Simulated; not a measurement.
NaFeO2:

```xyz
4
Lattice="1.5090 0.8712 5.3371 -1.5090 0.8712 5.3371 0.0000 -1.7424 5.3371" Properties=species:S:1:pos:R:3 pbc="T T T"
Fe    0.0000    0.0000    8.0056
Na    0.0000    0.0000    0.0000
O     0.0000    0.0000    3.7604
O     0.0000    0.0000   12.2508
```

The cell is a database's computed one.

Base run:

```yaml
Program: an electronic-structure code
Functional: PBEsol
Potentials_or_basis: all-electron LAPW, scalar-relativistic
Cutoff: 357 eV (chosen from the basis error)
Basis_error_allowed: 0.002 eV/atom
k_mesh: 10 × 10 × 10
Occupations: fermi-dirac, width 0.05 eV
Spin: collinear spin, ferromagnetic start
Starting_moments: "[3.0, 0.0, 0.0, 0.0] μB"
```

Its results: pressure -0.7 GPa; net moment 4.79 μB per cell; site moments Fe +3.92; Na +0.01; O +0.35 μB; largest force 0.098 eV/Å.

Problem. The run is repeated on the same cell with these changes: potentials or basis from all-electron LAPW, scalar-relativistic to all-electron LAPW, non-relativistic. What comes out?

Solution. Pressure -0.2 GPa; net moment 4.76 μB per cell; site moments Fe +3.89; Na +0.01; O +0.35 μB; largest force 0.047 eV/Å.

Caveats: a cell with one magnetic atom can't hold antiferromagnetic order, which such compounds often take; the density of states is complete only up to the lowest level of the last band computed (some runs).

Of two timed runs behind this (inputs of 4 atoms), the shorter took 46 s of wall time and the longer 98 s, on 4 threads of Arm Neoverse V1 or Intel Xeon at 2.5 GHz (Skylake/Cascade Lake). Of these: PBEsol band structure, 46 s. Launch command: `dft run input.yaml --threads 4 --pin off --max-ram 12288MiB --backend cpu --events-out ev --progress --plain --runs-dir out`. The hosts were shared, and the program was a development build.
